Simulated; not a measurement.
Input and command of a calculation (plane waves; scalar-relativistic PAW potentials unless the input names others):

```yaml
crystal:
  lattice:
    - [0.0, 2.9262295516, 2.9262295516]
    - [2.9262295516, 0.0, 2.9262295516]
    - [2.9262295516, 2.9262295516, 0.0]
  atoms:
    - { symbol: Mn, position: [0.5, 0.5, 0.5], spin: 1.01 }
    - { symbol: Mn, position: [0.25, 0.25, 0.25], spin: 3.38 }
    - { symbol: Mn, position: [0.75, 0.75, 0.75], spin: 3.38 }
    - { symbol: Si, position: [0.0, 0.0, 0.0] }
basis:
  ecutwfc: 500
kpoints:
  mp_grid: { grid: [12, 12, 12] }
hamiltonian:
  xc: r2scan
scf:
  occupations: { method: gaussian, width: 0.1 }
  max_iter: 60
output:
  forces: true
  eigenvalues: true
  stress: true
magnetization:
  spin_polarized: true
total_charge: 10
```

```bash
dft run input.yaml --threads 1 --pin off --max-ram 2560MiB --backend cpu --events-out ev --progress --plain --runs-dir out
```

Abridged log:
```
Basis set: ecut = 500 eV, 1243 PW (Γ), exchange–correlation on 128×128×128 points (64 copies of the dense FFT grid, shifted against one another)
Bands: 29, of which v1, the nominal top of the filled ones, is band 20 counted from 1 (19 counted from 0)
Symmetry: 48 space group operations
k-points: 72 of 1728
SCF iter   1: F=—  HF=-12644.187404 eV  |F-HF|=—  |Δ(HF+E_count)|=         —  Δρ=6.76e-1 (↑6.76e-1 ↓3.14e-1) dr2=3.29e2  dr2_τ=2.78e-1  dr2_m=2.11e1  M=11.146 μB ∫|m|=11.146 μB  β_m=0.69  ethr=3.10e-3  ⟨swp⟩=4.6  Hψ=18411  notcnv=0
Mixer restart at iter 1: flushing history
spin=Collinear: Kerker preconditioning applied to the charge; magnetization (m = ρ↑ − ρ↓) channel mixes plain (no charge-response kernel on spin).
SCF iter   2: F=—  HF=-12554.150513 eV  |F-HF|=—  |Δ(HF+E_count)|=    9.00e1  Δρ=3.47e-1 (↑3.47e-1 ↓3.27e-1) dr2=1.82e2  dr2_τ=1.24e0  dr2_m=2.52e0  M=10.286 μB ∫|m|=10.849 μB  β_m=0.92  ethr=3.10e-3  ⟨swp⟩=3.9  Hψ=12276  notcnv=0  defer=128  κ⁻¹=1.0e0(r=1)
SCF iter   3: F=—  HF=-12486.847270 eV  |F-HF|=—  |Δ(HF+E_count)|=    6.73e1  Δρ=1.23e-1 (↑9.05e-2 ↓1.23e-1) dr2=2.31e1  dr2_τ=2.45e-1  dr2_m=1.91e0  M=9.319 μB ∫|m|=11.080 μB  β_m=1.00  ethr=3.10e-3  ⟨swp⟩=7.8  Hψ=16658  notcnv=0  defer=128  κ⁻¹=9.6e-2(r=2)
SCF iter   4: F=—  HF=-12490.102557 eV  |F-HF|=—  |Δ(HF+E_count)|=    3.26e0  Δρ=8.50e-2 (↑8.50e-2 ↓6.93e-2) dr2=7.54e0  dr2_τ=1.83e-1  dr2_m=3.06e-1  M=8.900 μB ∫|m|=10.375 μB  β_m=1.00  ethr=3.10e-3  ⟨swp⟩=5.5  Hψ=12612  notcnv=0  defer=170  κ⁻¹=2.9e-2(r=3)
SCF iter   5: F=—  HF=-12493.863401 eV  |F-HF|=—  |Δ(HF+E_count)|=    3.76e0  Δρ=4.91e-2 (↑4.79e-2 ↓4.91e-2) dr2=4.22e0  dr2_τ=3.68e-2  dr2_m=5.70e-1  M=8.532 μB ∫|m|=10.175 μB  β_m=1.00  ethr=3.10e-3  ⟨swp⟩=4.8  Hψ=11646  notcnv=0  defer=147  κ⁻¹=2.3e-3(r=4)
SCF iter   6: F=—  HF=-12497.164894 eV  |F-HF|=—  |Δ(HF+E_count)|=    3.30e0  Δρ=1.05e-1 (↑1.05e-1 ↓2.70e-2) dr2=4.89e0  dr2_τ=4.26e-2  dr2_m=8.89e-1  M=7.128 μB ∫|m|=9.935 μB  β_m=1.00  ethr=3.10e-3  ⟨swp⟩=6.2  Hψ=13830  notcnv=0  defer=155  κ⁻¹=1.8e-3(r=5)
SCF iter   7: F=—  HF=-12505.430935 eV  |F-HF|=—  |Δ(HF+E_count)|=         —  Δρ=1.81e-1 (↑1.49e-1 ↓1.81e-1) dr2=1.63e0  dr2_τ=1.66e-1  dr2_m=1.22e1  M=4.406 μB ∫|m|=12.257 μB  β_m=1.00  ethr=3.10e-3  ⟨swp⟩=5.6  Hψ=13306  notcnv=0  defer=126
Mixer restart at iter 7: flushing history
SCF iter   8: F=—  HF=-12499.724705 eV  |F-HF|=—  |Δ(HF+E_count)|=    5.71e0  Δρ=6.61e-2 (↑6.61e-2 ↓3.34e-2) dr2=1.53e0  dr2_τ=8.19e-3  dr2_m=6.69e-1  M=4.097 μB ∫|m|=11.439 μB  β_m=1.00  ethr=1.28e-4  ⟨swp⟩=6.4  Hψ=14610  notcnv=0  defer=233
   ...
SCF iter  15: F=—  HF=-12499.281338 eV  |F-HF|=—  |Δ(HF+E_count)|=   1.73e-5  Δρ=2.87e-4 (↑2.87e-4 ↓2.84e-4) dr2=1.50e-4  dr2_τ=1.43e-6  dr2_m=3.28e-6  M=4.318 μB ∫|m|=11.753 μB  β_m=1.00  ethr=2.43e-6  ⟨swp⟩=1.7  Hψ=4780  notcnv=0  defer=208  κ⁻¹=1.3e-2(r=4)
SCF iter  16: F=—  HF=-12499.281291 eV  |F-HF|=—  |Δ(HF+E_count)|=   4.66e-5  Δρ=2.10e-4 (↑2.10e-4 ↓1.91e-4) dr2=4.83e-5  dr2_τ=1.41e-6  dr2_m=5.19e-7  M=4.316 μB ∫|m|=11.752 μB  β_m=1.00  ethr=3.85e-7  ⟨swp⟩=2.1  Hψ=5381  notcnv=0  defer=208  κ⁻¹=1.9e-3(r=5)
SCF iter  17: F=—  HF=-12499.281326 eV  |F-HF|=—  |Δ(HF+E_count)|=   3.44e-5  Δρ=1.48e-4 (↑9.04e-5 ↓1.48e-4) dr2=1.61e-5  dr2_τ=2.40e-7  dr2_m=1.60e-6  M=4.314 μB ∫|m|=11.751 μB  β_m=1.00  ethr=1.24e-7  ⟨swp⟩=2.1  Hψ=6679  notcnv=0  defer=208  κ⁻¹=2.6e-4(r=6)
SCF iter  18: F=—  HF=-12499.281343 eV  |F-HF|=—  |Δ(HF+E_count)|=   1.71e-5  Δρ=7.16e-5 (↑3.27e-5 ↓7.16e-5) dr2=3.50e-6  dr2_τ=3.53e-8  dr2_m=4.96e-7  M=4.312 μB ∫|m|=11.751 μB  β_m=1.00  ethr=4.13e-8  ⟨swp⟩=2.4  Hψ=6027  notcnv=0  defer=208  κ⁻¹=5.0e-5(r=7)
SCF iter  19: F=—  HF=-12499.281343 eV  |F-HF|=—  |Δ(HF+E_count)|=   3.14e-7  Δρ=3.41e-5 (↑3.41e-5 ↓2.05e-5) dr2=7.66e-7  dr2_τ=9.14e-9  dr2_m=1.23e-7  M=4.312 μB ∫|m|=11.750 μB  β_m=1.00  ethr=8.97e-9  ⟨swp⟩=2.2  Hψ=5383  notcnv=0  defer=208  κ⁻¹=3.1e-5(r=8)
SCF iter  20: F=—  HF=-12499.281344 eV  |F-HF|=—  |Δ(HF+E_count)|=   5.24e-7  Δρ=2.59e-5 (↑2.59e-5 ↓1.76e-5) dr2=4.95e-7  dr2_τ=5.52e-9  dr2_m=8.44e-8  M=4.312 μB ∫|m|=11.751 μB  β_m=1.00  ethr=1.96e-9  ⟨swp⟩=1.3  Hψ=4266  notcnv=0  defer=208  κ⁻¹=5.9e-6(r=8)
SCF iter  21: F=—  HF=-12499.281344 eV  |F-HF|=—  |Δ(HF+E_count)|=   2.67e-7  Δρ=5.08e-6 (↑5.08e-6 ↓4.11e-6) dr2=1.71e-8  dr2_τ=5.21e-10  dr2_m=1.29e-9  M=4.312 μB ∫|m|=11.751 μB  β_m=1.00  ethr=1.27e-9  ⟨swp⟩=2.0  Hψ=5347  notcnv=0  defer=208  κ⁻¹=2.3e-6(r=8)
SCF iter  22: F=-12499.281344 eV  HF=-12499.281344 eV  |F-HF|=1.89e-9  |Δ(HF+E_count)|=   8.46e-9  Δρ=5.16e-6 (↑5.16e-6 ↓3.83e-6) dr2=1.70e-8  dr2_τ=2.66e-10  dr2_m=3.58e-9  M=4.312 μB ∫|m|=11.751 μB  ethr=4.38e-11  ⟨swp⟩=8.8  Hψ=22200  notcnv=0
SCF 1 converged in 22 iterations: F = -12499.281344 eV  dr2 = 1.70e-8
this state was not tested for a lower state beside it, because the mixer in use, unlike msr1, does not test its closes by its own steps (another_mixer; see scf.mixing.algorithm and scf.lower_state_search)
SCF converged after 22 iterations
Magnetization: 4.3122 μB (21.6561 up, 17.3439 down)
Absolute magnetization: 11.7507 μB (∫|ρ↑−ρ↓|, with the PAW one-centre terms)
Spin contamination: 3.8450 ħ² per cell (⟨S²⟩ above its minimum at these occupations)
Per-site moments (μB) at R_I (Å): [(-3.63424595, 1.04535301), (3.72793526, 1.04535301), (3.72793526, 1.04535301), (0.04271243, 1.04535301)]
Free energy (F): -12499.281344 eV
Harris-Foulkes:  -12499.281344 eV  (|F-HF|=1.89e-9)
Internal energy: -12499.255964 eV  (E = F + TS)
E sigma→0 (E₀):  -12499.268654 eV
Entropy (-TS):   -0.025380 eV (-6.345 meV/atom)
Fermi energy:    12.632517 eV
--- Forces (eV/Å), atoms counted from 1 ---
  atom   1  Mn     0.00000000     0.00000000     0.00000000
  atom   2  Mn     0.00000000     0.00000000     0.00000000
  atom   3  Mn     0.00000000     0.00000000     0.00000000
  atom   4  Si     0.00000000     0.00000000     0.00000000
--- Stress (GPa, compression-positive) ---
      249.105583       0.000000       0.000000
        0.000000     249.105583       0.000000
        0.000000       0.000000     249.105583
  P = ⅓ Tr σ = 249.1056 GPa (2491.056 kbar)
```

**Question.** What is wrong with this input?

**Answer.** The fault is a net charge on a solid that should be neutral, 10 electrons a cell too few, offset by a uniform background, so that energy and pressure hang on that convention (total_charge: not typed → 10, the first being the value of the sound run). Setting it back cures it. The run converged all the same, with a total energy on another zero, pressure 249.11 GPa (with the neutralising background of the charged cell), largest force 0.000 eV/Å, no gap on the mesh, so convergence alone doesn't show that an input is right. A reference run from the same start on usual settings converged with pressure -4.16 GPa, largest force 0.000 eV/Å, no gap on the mesh.

The run took 85 s on 1 thread of Arm Neoverse V1, with other jobs on the host, peak memory 0.65 GiB.